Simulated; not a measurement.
A plane-wave DFT run (scalar-relativistic PAW potentials unless the input names others): input and command.

```yaml
crystal:
  lattice:
    - [4.6345967963, 0.0, 0.0]
    - [0.0, 4.6345967963, 0.0]
    - [0.0, 0.0, 3.2379909406]
  atoms:
    - { symbol: Sn, position: [0.0, 0.0, 0.0] }
    - { symbol: Sn, position: [0.5, 0.5, 0.5] }
    - { symbol: O, position: [0.3066050863, 0.3066050863, 0.0] }
    - { symbol: O, position: [0.1933949137, 0.8066050863, 0.5] }
    - { symbol: O, position: [0.6933949137, 0.6933949137, 0.0] }
    - { symbol: O, position: [0.8066050863, 0.1933949137, 0.5] }
basis:
  ecutwfc: 420
kpoints:
  mp_grid: { grid: [6, 6, 8] }
hamiltonian:
  xc: pbe
scf:
  occupations: { method: gaussian, width: 0.05 }
  max_iter: 60
output:
  Forces: true
  eigenvalues: true
  stress: true
```

```bash
dft run input.yaml --threads 2 --pin off --max-ram 5120MiB --backend cpu --events-out ev --progress --plain --runs-dir out
```

**Question.** What is wrong with this input?

**Answer.** The program refuses it, because of a misspelt key (the key output.forces typed as Forces). With the key spelt rightly it is accepted.

Abridged log:
```
Error: YAML parse error: error: line 23 column 3: unknown field `Forces`, expected one of write_density, write_potential, write_potential_components, volumetric_format, write_bands, fatbands, populations, hubbard, elf, band_densities, bader, dos, optics, efg, charged_corrections, wannier, polarization, topological_invariants, transmission, current_voltage, crpa, pair_interaction, rpa_energy, embedding, core_levels, xc_energy_on_converged_density, boltztrap, local_orbitals, orbitals, eigenstates, states_by_energy, atomic_orbital_hamiltonian, active_space, given_orbital_levels, support_matrices, ...
  --> <input>:23:3
   |
21 |   max_iter: 60
22 | output:
23 |   Forces: true
   |   ^ unknown field `Forces`, expected one of write_density, write_potential, write_potential_components, volumetric_format, write_bands, fatbands, populations, hubbard, elf, band_densities, bader, dos, optics, efg, charged_corrections, wannier, polarization, topological_invariants, transmission, current_voltage, crpa, pair_interaction, rpa_energy, embedding, core_levels, xc_energy_on_converged_density, boltztrap, local_orbitals, orbitals, eigenstates, states_by_energy, atomic_orbital_hamiltonian, active_space, given_orbital_levels, support_matrices, forces, stress, cutoff_correction, eigen ...
24 |   eigenvalues: true
25 |   stress: true
   |
```